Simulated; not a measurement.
# CdAu: further runs on the relaxed cell

One table from this session's results is given with a row withheld; the runs are named, their logs left out.

The COD cell was measured well above room temperature, so it is larger than a cold one.

Program: an electronic-structure code. Level of theory: DFT PBEsol, scalar-relativistic, plane waves, PAW. These are calculated values, not measurements.

1 further run of the same task is left out (set aside as unsound or not needed).

**The structure to begin with**

The structure is cubic, space group Pm-3m (No. 221). Conventional cell: a = 3.317 Å, b = 3.317 Å, c = 3.317 Å, α = 90.00°, β = 90.00°, γ = 90.00°. Around Cd (site symmetry m-3m) lie 8 Au at 2.87 Å. Au (site symmetry m-3m) has 8 Cd at 2.87 Å as nearest neighbours.

Coordinates:

```
Cd Au
1.0
     3.31743    0.00000    0.00000
     0.00000    3.31743    0.00000
     0.00000    0.00000    3.31743
Cd Au
1 1
Cartesian
  1.6587 1.6587 1.6587
  0.0000 0.0000 0.0000
```

It is the result of an earlier relaxation at this level (volume 18.25 Å³/atom; gap on the mesh: none (metal)).

The first run:

Contents of input.yaml:

```yaml
crystal:
  lattice:
    - [3.3174289769, 0.0, 0.0]
    - [0.0, 3.3174289769, 0.0]
    - [0.0, 0.0, 3.3174289769]
  atoms:
    - { symbol: Cd, position: [0.5, 0.5, 0.5] }
    - { symbol: Au, position: [0.0, 0.0, 0.0] }
basis:
  ecutwfc: 420
kpoints:
  mp_grid: { grid: [12, 12, 12] }
  band_path:
    path:
      - [[0.0, 0.0, 0.0], [0.0, 0.5, 0.0], [0.5, 0.5, 0.0], [0.0, 0.0, 0.0], [0.5, 0.5, 0.5], [0.0, 0.5, 0.0]]
      - [[0.5, 0.5, 0.5], [0.5, 0.5, 0.0]]
    npoints: 14
hamiltonian:
  xc: pbesol
scf:
  occupations: { method: gaussian, width: 0.1 }
  n_extra_bands: 6
output:
  forces: true
  stress: true
  eigenvalues: true
  populations: true
  dos: { projected: true, de: 0.02, nscf_kmesh: { grid: [18, 18, 18] } }
  bader: true
  write_density: true
  write_potential: true
  elf: true
  volumetric_format: npy
```

Launch:

```console
> dft run input.yaml --threads 1 --pin off --max-ram 2560MiB --backend cpu --events-out ev --progress --plain --runs-dir out
```

Among the steps run: Bands, states and charges; Point at V/V0 = 0.97; Volume × 1.03; Point at V/V0 = 0.94; Point at V/V0 = 1.06.

One table of the session follows, with a row left open; its other results are not shown here.

It belongs to the step «Energy against volume». 

```
volume (Å³/atom)  energy above the lowest point (meV/atom)  pressure (GPa)
          17.159                                      27.5            8.65
          17.707                                       6.4            3.90
          18.255                                       0.0            0.01
          18.802                                         ?               ?
          19.350                                      21.0           -5.74
```

**Question.** Estimate the row for volume (Å³/atom) = 18.802.

Worked estimate for «energy above the lowest point (meV/atom)». A straight line through the neighbours (18.255, 0.0) and (19.350, 21.0) gives 0.0 + (21.0 − 0.0) × (18.802 − 18.255) / (19.350 − 18.255) = 10.5; a parabola fitted to 3 rows on both sides gives 4.9.

**Answer.** energy above the lowest point (meV/atom): 5.6; pressure (GPa): -3.16. In «energy above the lowest point (meV/atom)» the line misses by +4.9 and the parabola by -0.7.

Wall-clock times with 2 atoms in the input, where recorded: PBEsol single point (5 runs), 3.3 to 23 s each; PBEsol cell relaxation, 20 s. They ran on one thread of Arm Neoverse V1. Each time covers all that its run computed. The hosts were shared, and the program was a development build.
